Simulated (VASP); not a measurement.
# CaS: how does this run end? (RPA pressure from two volumes)

CaS, Fm-3m (no. 225), 2 atoms in the cell. PBE, RPA total energies; PAW potentials Ca_sv_GW, S_GW (PBE set).

INCAR.step1:
```
ALGO = Normal
EDIFF = 1E-8
ENCUT = 350
GGA = PE
ISMEAR = 0
KPAR = 4
LASPH = T
LCHARG = F
LREAL = F
LWAVE = T
PREC = Accurate
SIGMA = 0.05
```

INCAR.step2:
```
AEXX = 1.0
AGGAC = 0.0
ALDAC = 0.0
ALGO = Eigenval
EDIFF = 1E-8
ENCUT = 350
GGA = PE
HFRCUT = -1
ISMEAR = 0
KPAR = 4
LASPH = T
LCHARG = F
LHFCALC = T
LREAL = F
LWAVE = F
NELM = 1
PREC = Accurate
PRECFOCK = Fast
SIGMA = 0.05
```

INCAR.step3:
```
ALGO = ACFDT
EDIFF = 1E-8
ENCUT = 350
ESF_SPLINES = T
GGA = PE
ISMEAR = 0
LASPH = T
LCHARG = F
LREAL = F
LWAVE = F
NCORE = 4
NOMEGA = 12
PREC = Accurate
PRECFOCK = Fast
SIGMA = 0.05
```

KPOINTS.step1:
```
Automatic mesh
0
Gamma
  6 6 6
  0 0 0
```

KPOINTS.step3:
```
Automatic mesh
0
Gamma
  2 2 2
  0 0 0
```

POSCAR:
```
CaS
1.0
    0.0000000000      2.8142808648      2.8142808648
    2.8142808648      0.0000000000      2.8142808648
    2.8142808648      2.8142808648      0.0000000000
Ca S
1 1
Direct
    0.0000000000      0.0000000000      0.0000000000
    0.5000000000      0.5000000000      0.5000000000
```

Commands (each step's output is kept before the next begins):
```
cat potpaw_PBE.64/Ca_sv_GW/POTCAR potpaw_PBE.64/S_GW/POTCAR > POTCAR
cp INCAR.step1 INCAR
cp KPOINTS.step1 KPOINTS
mpirun -np 4 vasp_std > vasp.out
cp INCAR.step2 INCAR
mpirun -np 4 vasp_std > vasp.out
rm WAVECAR CHG
cp INCAR.step3 INCAR
cp KPOINTS.step3 KPOINTS
mpirun -np 4 vasp_std > vasp.out
```

## Answer

VASP stops with «VASP internal routines have requested a change of the k-point set. Unfortunately, this is only possible if NPAR=number of nodes. Please remove the tag NPAR from the INCAR file and restart the calculation».

Cause: bands spread over cores in a many-body step. The many-body routines change the set of k points, which VASP can't do with NCORE above 1.

Changes that mend it:
```
(step 3)
- NCORE = 4
```

Timing: 3 timed runs behind this (inputs of 2 atoms; 1 unconverged or failed) lasted 30 s to 1.7 h of wall time each, on 4 MPI ranks of AMD EPYC 9R45 (Zen 5). Among them: PBE relaxation, 1.7 h. The hosts were shared, so the times are rough.
